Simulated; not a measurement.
Theory: DFT PBE, scalar-relativistic, plane waves, PAW. Settings: cutoff 420 eV, Γ-centred meshes spaced at most about 0.3 Å⁻¹, and about 0.25 Å⁻¹ or finer for metals (2π included), Gaussian smearing. Spin is collinear.

All energies are static (0 K, no zero-point motion).

Question: Order these relaxed structures of GdNbO4 by energy, lowest first, with the energy over the lowest of them.
A.
(parallel moments up to 6.8 μB)
```cif
data_structure
_symmetry_space_group_name_H-M 'C2/c'
_symmetry_Int_Tables_number 15
_cell_length_a 7.2328
_cell_length_b 11.2409
_cell_length_c 5.1747
_cell_angle_alpha 90.000
_cell_angle_beta 132.067
_cell_angle_gamma 90.000
_cell_volume 312.32
loop_
_atom_site_label
_atom_site_type_symbol
_atom_site_symmetry_multiplicity
_atom_site_Wyckoff_symbol
_atom_site_fract_x
_atom_site_fract_y
_atom_site_fract_z
_atom_site_occupancy
Gd1 Gd 4 e 0.00000 0.87217 0.75000 1
Nb1 Nb 4 e 0.50000 0.89060 0.75000 1
O1 O 8 f 0.25280 0.96627 0.30777 1
O2 O 8 f 0.65733 0.79150 0.65985 1
```

B.
(parallel moments up to 6.5 μB)
```cif
data_structure
_symmetry_space_group_name_H-M 'Cmmm'
_symmetry_Int_Tables_number 65
_cell_length_a 5.7061
_cell_length_b 6.1301
_cell_length_c 4.0250
_cell_angle_alpha 90.000
_cell_angle_beta 90.000
_cell_angle_gamma 90.000
_cell_volume 140.79
loop_
_atom_site_label
_atom_site_type_symbol
_atom_site_symmetry_multiplicity
_atom_site_Wyckoff_symbol
_atom_site_fract_x
_atom_site_fract_y
_atom_site_fract_z
_atom_site_occupancy
Gd1 Gd 2 b 0.50000 0.00000 0.00000 1
Nb1 Nb 2 d 0.00000 0.00000 0.50000 1
O1 O 4 i 0.50000 0.33787 0.00000 1
O2 O 4 f 0.25000 0.25000 0.50000 1
```

Answer: A (0 meV/atom), B (926 meV/atom). Forms: A C2/c; B Cmmm. Counting O atoms around Gd and Nb (those within 1.25 times the shortest such distance or 1.15 times the sum of covalent radii, 1.27 where that leaves under three; a plus sign parts nearer from farther groups): A has Gd 8, Nb 4+2; B has Gd 2+8, Nb 8. Origin: A, reached from a Materials Project cell; B, invented. Shaken at random and relaxed again, A came back.

In such compounds of Gd a zero gap at this level may well be an artefact, since no Hubbard U is applied. Another magnetic order may lie lower. Cells without such a test can be saddle points. Some types were kept out of the candidates beforehand, so the set may lack a known form.
